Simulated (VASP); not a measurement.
Crystal: SiC (Moissanite 3C).

```xyz
2
Lattice="3.0816 0.0000 0.0000 1.5408 2.6687 0.0000 1.5408 0.8896 2.5161" Properties=species:S:1:pos:R:3 pbc="T T T"
Si    4.5742    2.6001    0.0080
C     4.6847    2.8066    1.8768
```

The cell isn't the ideal one: atoms moved at random, drawn with an rms of 0.15 Å.

| Item | Value |
| --- | --- |
| Program | VASP 6.6.1 |
| Task | relaxation of cell and atoms |
| Functional | PBE |
| Dispersion | TS |
| Potentials or basis | VASP PAW PBE potentials, release 64 (Si, C) |
| Cutoff | 600 eV |
| k mesh | 10 × 10 × 10 |
| Occupations | fermi-dirac, width 0.02 eV |
| Spin | no spin polarisation |

At the start: pressure 6.1 GPa; volume 10.35 Å³/atom.

Where does the relaxation end?

Over 10 steps the energy falls by 253.8 meV/atom; space group F-43m (No. 216, to 0.05 Å).

Step by step:
| step | energy change (eV) | largest force (eV/Å) | pressure (GPa) | volume (Å³) |
| --- | --- | --- | --- | --- |
| 1 | 0.0000 | 4.6713 | 6.06 | 20.69 |
| 2 | 0.0741 | 2.0844 | 2.62 | 21.83 |
| 3 | -0.3794 | 1.8059 | -3.11 | 21.14 |
| 4 | -0.3818 | 1.7798 | -3.00 | 21.11 |
| 5 | -0.4069 | 2.0240 | 0.96 | 20.79 |
| 6 | -0.4859 | 0.4950 | -2.06 | 20.93 |
| 7 | -0.5012 | 0.4066 | 1.24 | 20.59 |
| 8 | -0.5066 | 0.1140 | -0.06 | 20.71 |
| 9 | -0.5066 | 0.1213 | -0.01 | 20.70 |
| 10 | -0.5075 | 0.0091 | 0.19 | 20.68 |

Final structure:
```xyz
2
Lattice="3.0808 -0.0009 0.0013 1.5401 2.6684 0.0002 1.5412 0.8884 2.5160" Properties=species:S:1:pos:R:3 pbc="T T T"
Si    4.6292    0.9223    2.5162
C     4.6284    2.7016    1.8870
```

The VASP run behind this (2 atoms in its input) took 14 min on one MPI rank of AMD EPYC 7R13 (Zen 3). The host was shared with other jobs, which can slow a run.
